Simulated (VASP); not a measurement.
# VAu4 (I4/m) in VASP: notebook

The runs below take VAu4 through single point, with PBE.

Program: VASP 6.6.1. These are calculated values, not measurements. Logs are shortened: lines on timing, memory, paths and dates and some standing lists are left out, and cuts for length are marked.

## (1) The crystal as given

The structure is tetragonal, space group I4/m (No. 87). The conventional cell has a = 6.491 Å, b = 6.491 Å, c = 4.030 Å, α = 90.00°, β = 90.00°, γ = 90.00°. Au (site symmetry m) is surrounded by 9 Au at 2.83 to 2.98 Å and 3 V at 2.86 to 2.90 Å. Around V (site symmetry 4/m) lie 12 Au at 2.86 to 2.90 Å.

The cell is a database's computed one.

## (2) Single point, PBE, collinear spin, ferromagnetic start

File INCAR:

```
SYSTEM = VAu4
PREC = Accurate
ENCUT = 550
EDIFF = 1E-6
ISMEAR = 0
SIGMA = 0.05
LREAL = .FALSE.
LASPH = .TRUE.
NELM = 150
ALGO = Normal
ISIF = 2
LWAVE = .FALSE.
LCHARG = .FALSE.
ISPIN = 2
MAGMOM = 0 0 0 0 2
LORBIT = 11
LMAXMIX = 4
GGA = PE
```

File KPOINTS:

```
regular mesh
0
G
  8 8 8
  0 0 0
```

File POSCAR:

```
VAu4
5.0127
   -0.647460485307      0.647460485307      0.401984563209
    0.647460485307     -0.647460485307      0.401984563209
    0.647460485307      0.647460485307     -0.401984563209
Au V
4 1
Direct
    0.2047435500      0.6034164200      0.8081599700
    0.7952564500      0.3965835800      0.1918400300
    0.6034164200      0.7952564500      0.3986728700
    0.3965835800      0.2047435500      0.6013271300
    0.0000000000      0.0000000000      0.0000000000
```

Potentials or basis: VASP PAW PBE potentials, release 64 (Au_GW, V_sv_GW).

The run is started by

```sh
cat potpaw_PBE.64/Au_GW/POTCAR potpaw_PBE.64/V_sv_GW/POTCAR > POTCAR
mpirun -np 1 vasp_std > vasp.out
```

OUTCAR:

```text
SYSTEM = VAu4
   PREC = Accurate
   ENCUT = 550
   EDIFF = 1E-6
   ISMEAR = 0
   LREAL = .FALSE.
   LASPH = .TRUE.
   NELM = 150
   ISIF = 2
   ISPIN = 2
   LORBIT = 11
   GGA = PE

 ion  position               nearest neighbor table
   1  0.205  0.603  0.808-   2 2.83   2 2.83   5 2.86   5 2.86   4 2.87   3 2.87   5 2.90   3 2.91
                             4 2.91   3 2.91   4 2.91   2 2.98
   2  0.795  0.397  0.192-   1 2.83   1 2.83   5 2.86   5 2.86   3 2.87   4 2.87   5 2.90   4 2.91
                             3 2.91   4 2.91   3 2.91   1 2.98
   3  0.603  0.795  0.399-   4 2.83   4 2.83   5 2.86   5 2.86   2 2.87   1 2.87   5 2.90   1 2.91
                             2 2.91   1 2.91   2 2.91   4 2.98
   4  0.397  0.205  0.601-   3 2.83   3 2.83   5 2.86   5 2.86   1 2.87   2 2.87   5 2.90   2 2.91
                             1 2.91   2 2.91   1 2.91   3 2.98
   5  0.000  0.000  0.000-   3 2.86   2 2.86   3 2.86   4 2.86   1 2.86   4 2.86   1 2.86   2 2.86
                             3 2.90   4 2.90   1 2.90   2 2.90

  LATTYP: Found a body centered tetragonal cell.
 ALAT       =     6.4910503494
 C/A-ratio  =     0.6208634694

  Lattice vectors:

 A1 = (  -3.2455251747,   3.2455251747,   2.0150280200)
 A2 = (   3.2455251747,  -3.2455251747,   2.0150280200)
 A3 = (   3.2455251747,   3.2455251747,  -2.0150280200)

Analysis of symmetry for initial positions (statically):
=====================================================================
 Subroutine PRICEL returns:
 Original cell was already a primitive cell.

 Routine SETGRP: Setting up the symmetry group for a
 body centered tetragonal supercell.

 Subroutine GETGRP returns: Found  8 space group operations
 (whereof  8 operations were pure point group operations)
 out of a pool of 16 trial point group operations.

The static configuration has the point symmetry C_4h.

Analysis of symmetry for dynamics (positions and initial velocities):
=====================================================================
 Subroutine PRICEL returns:
 Original cell was already a primitive cell.

 Routine SETGRP: Setting up the symmetry group for a
 body centered tetragonal supercell.

 Subroutine GETGRP returns: Found  8 space group operations
 (whereof  8 operations were pure point group operations)
 out of a pool of 16 trial point group operations.

The dynamic configuration has the point symmetry C_4h.

Analysis of structural, dynamic, and magnetic symmetry:
=====================================================================
 Subroutine PRICEL returns:
 Original cell was already a primitive cell.

 Routine SETGRP: Setting up the symmetry group for a
 body centered tetragonal supercell.

 Subroutine GETGRP returns: Found  8 space group operations
 (whereof  8 operations were pure point group operations)
 out of a pool of 16 trial point group operations.

The overall configuration has the point symmetry C_4h.

 Subroutine INISYM returns: Found  8 space group operations
 (whereof  8 operations are pure point group operations),
 and found     1 'primitive' translations

----------------------------------------------------------------------------------------

                                     Primitive cell

  volume of cell :      84.9007

  direct lattice vectors                    reciprocal lattice vectors
    -3.245525175  3.245525175  2.015028020     0.000000000  0.154058272  0.248135507
     3.245525175 -3.245525175  2.015028020     0.154058272  0.000000000  0.248135507
     3.245525175  3.245525175 -2.015028020     0.154058272  0.154058272  0.000000000

  length of vectors
     5.012704384  5.012704384  5.012704384     0.292070507  0.292070507  0.217871298

  position of ions in fractional coordinates (direct lattice)
     0.204743550  0.603416420  0.808159970
     0.795256450  0.396583580  0.191840030
     0.603416420  0.795256450  0.398672870
     0.396583580  0.204743550  0.601327130
     0.000000000  0.000000000  0.000000000

[... 39 lines left out ...]
  0.375000  0.000000  0.000000      8.000000
  0.500000 -0.000000  0.000000      4.000000
  0.125000  0.125000  0.000000      8.000000
[... 16 lines left out ...]
 -0.375000  0.250000  0.000000      8.000000
 -0.250000  0.375000  0.000000      8.000000
 [... further k-points ...]
   k-points           NKPTS =     78   k-points in BZ     NKDIM =     78   number of bands    NBANDS=     35
   number of dos      NEDOS =    301   number of ions     NIONS =      5
   total plane-waves  NPLWV =  64000
   dimension x,y,z NGX =    40 NGY =   40 NGZ =   40
   dimension x,y,z NGXF=    80 NGYF=   80 NGZF=   80
   ions per type =               4   1
   NGX,Y,Z   is equivalent  to a cutoff of  13.27, 13.27, 13.27 a.u.
   NGXF,Y,Z  is equivalent  to a cutoff of  26.53, 26.53, 26.53 a.u.
 SYSTEM =  VAu4
   PREC   = accura    normal or accurate (medium, high low for compatibility)
   ISTART =      0    job   : 0-new  1-cont  2-samecut
   ICHARG =      2    charge: 1-file 2-atom 10-const
   ISPIN  =      2    spin polarized calculation?
   LNONCOLLINEAR =      F non collinear calculations
   LSORBIT =      F    spin-orbit coupling
   LASPH  =      T    aspherical Exc in radial PAW
   ENCUT  =  550.0 eV  40.42 Ry    6.36 a.u.   9.59  9.59  9.59*2*pi/ulx,y,z
   NELM   =    150;   NELMIN=  2; NELMDL= -5     # of ELM steps
   EDIFF  = 0.1E-05   stopping-criterion for ELM
   LREAL  =      F    real-space projection
   EDIFFG = 0.1E-04   stopping-criterion for IOM
   NSW    =      0    number of steps for IOM
   IBRION =     -1    ionic relax: 0-MD 1-quasi-New 2-CG
   NFREE  =      0    steps in history (QN), initial steepest desc. (CG)
   ISIF   =      2    stress and relaxation
   ISYM   =      2    0-nonsym 1-usesym 2-fastsym
   POTIM  = 0.5000    time-step for ionic-motion
   TEBEG  =    0.0;   TEEND  =   0.0 temperature during run
   PSTRESS=    0.0 pullay stress
   NELECT =      57.0000    total number of electrons
   NUPDOWN=      -1.0000    fix difference up-down
   EMIN   =  10.00;   EMAX   =-10.00  energy-range for DOS
   EFERMI =   0.00;   METHOD = LEGACY
   ISMEAR =     0;   SIGMA  =   0.05  broadening in eV -4-tet -1-fermi 0-gaus
   EFERMI_NEDOS =   21; number of points for ismear=-14 and -15
   IALGO  =     38    algorithm
   IMIX   =      4    mixing-type and parameters
     AMIX     =   0.40;   BMIX     =  1.00
     AMIX_MAG =   1.60;   BMIX_MAG =  1.00
  volume/ion in A,a.u.               =      16.98       114.59
  Fermi-wavevector in a.u.,A,eV,Ry     =   1.433495  2.708912 27.958709  2.054907
  Thomas-Fermi vector in A             =   2.553007
   LORBIT       =     11    0 simple, 1 ext, 2 COOP (PROOUT), +10 PAW based schemes
   GGA     = PE    functional components
   LHFCALC =     F    Hartree Fock is set to
   AEXX    =    0.0000 exact exchange contribution
   IVDW    =     0    specifies the selected vdW correction
   LEPSILON=     F    determine dielectric tensor
   LRPA    =     F    only Hartree local field effects (RPA)
 spin polarized calculation
 Gauss-broadening in eV      SIGMA  =   0.05
  energy-cutoff  :      550.00
  volume of cell :       84.90
 maximum number of plane-waves:      2519
 NGX is ok and might be reduce to    40
   NGX = 19   NGY = 19   NGZ = 19

 number of electron      57.0000003 magnetization       1.8951746

 Free energy of the ion-electron system (eV)
  ---------------------------------------------------
  ext. energy  EPLUGINS =         0.00000000
  ---------------------------------------------------
  free energy    TOTEN  =       -23.93060901 eV

  energy without entropy =      -23.92638703  energy(sigma->0) =      -23.92849802

 E-fermi :   9.1620     XC(G=0): -12.7163

 val. band max:        9.1594214931   @ k =  -0.3750  -0.3750   0.2500
 cond. band min:       9.1706124369   @ k =  -0.2500   0.1250  -0.0000
 fundamental gap:      0.0111909438
 Fermi energy:         9.1620193247

 spin component 1

 k-point     1 :       0.0000    0.0000    0.0000
  band No.  band energies     occupation
      1     -56.1069      1.00000
      2     -29.9525      1.00000
      3     -29.9525      1.00000
      4     -29.9230      1.00000
      5      -0.4312      1.00000
      6       3.0637      1.00000
[... 901 lines left out ...]
     34      12.7973      0.00000
     35      14.1105      0.00000

 [... further k-points ...]

 spin component 2

 k-point     1 :       0.0000    0.0000    0.0000
  band No.  band energies     occupation
      1     -54.2908      1.00000
      2     -28.1517      1.00000
      3     -28.1517      1.00000
      4     -28.1308      1.00000
      5      -0.3758      1.00000
      6       3.0680      1.00000
[... 901 lines left out ...]
     34      13.1494      0.00000
     35      14.4304      0.00000

 [... further k-points ...]

------------------------ aborting loop because EDIFF is reached ----------------------------------------

  FORCE on cell =-STRESS in cart. coord.  units (eV):
  Direction    XX          YY          ZZ          XY          YZ          ZX
  --------------------------------------------------------------------------------------
  -------------------------------------------------------------------------------------
  Total        0.4817178      0.4817178      0.5215050     -0.0000006      0.0000000     -0.0000000
  in kB        9.0905933      9.0905933      9.8414259     -0.0000106      0.0000000     -0.0000000
  external PRESSURE =       9.3408708 kB  Pullay stress =       0.0000000 kB

 VOLUME and BASIS-vectors are now :
 -----------------------------------------------------------------------------
  energy-cutoff  :      550.00
  volume of cell :       84.90
      direct lattice vectors                 reciprocal lattice vectors
    -3.245525175  3.245525175  2.015028020     0.000000000  0.154058272  0.248135507
     3.245525175 -3.245525175  2.015028020     0.154058272  0.000000000  0.248135507
     3.245525175  3.245525175 -2.015028020     0.154058272  0.154058272  0.000000000

 POSITION                                       TOTAL-FORCE (eV/Angst)
 -----------------------------------------------------------------------------------
      3.91681      1.32900      0.00000         0.024306      0.069076     -0.000000
     -0.67128      1.91652      2.01503        -0.024306     -0.069076      0.000000
      1.91652      0.67128      2.01503        -0.069076      0.024306      0.000000
      1.32900      2.57424      0.00000         0.069076     -0.024306     -0.000000
      0.00000      0.00000      0.00000         0.000000      0.000000     -0.000000
 -----------------------------------------------------------------------------------
    total drift:                                0.000000     -0.000000     -0.000000

  FREE ENERGIE OF THE ION-ELECTRON SYSTEM (eV)
  ---------------------------------------------------
  free  energy   TOTEN  =       -23.9306090053 eV

  energy  without entropy=      -23.9263870304  energy(sigma->0) =      -23.92849802

 total charge

# of ion       s       p       d       f       tot
--------------------------------------------------
    1        0.684   0.515   8.896   0.032  10.126
    2        0.684   0.515   8.896   0.032  10.126
    3        0.684   0.515   8.896   0.032  10.126
    4        0.684   0.515   8.896   0.032  10.126
    5        2.056   5.968   2.559   0.004  10.587
--------------------------------------------------
tot          4.790   8.027  38.144   0.131  51.092

 magnetization (x)

# of ion       s       p       d       f       tot
--------------------------------------------------
    1       -0.016  -0.008   0.008   0.002  -0.013
    2       -0.016  -0.008   0.008   0.002  -0.013
    3       -0.016  -0.008   0.008   0.002  -0.013
    4       -0.016  -0.008   0.008   0.002  -0.013
    5        0.006   0.006   1.618   0.000   1.631
--------------------------------------------------
tot         -0.056  -0.026   1.650   0.008   1.577
```

Run time: 10 min. Hardware: 1 thread of AMD EPYC 9R45 (Zen 5), shared host; peak memory 0.56 GiB.

What came out:

| Quantity | Value |
| --- | --- |
| Free energy | -23.9306 eV |
| Pressure | 0.9 GPa |
| Largest force | 0.073 eV/Å |
| Band gap on the k mesh | none (metal or under the smearing width) |
| Net moment | 1.90 μB per cell |
| Site moments | Au -0.01; V +1.63 μB |
| Valence electrons inside the program's atomic spheres | Au 10.13; V 10.59 |

Forces in eV/Å, atoms in the order of the input:
```
Au   0.024  0.069  0.000
Au  -0.024 -0.069  0.000
Au  -0.069  0.024  0.000
Au   0.069 -0.024  0.000
V    0.000  0.000  0.000
```

Spin-orbit coupling is left out, which matters for the levels of Au.

(Part 1 of 2 ends here.)
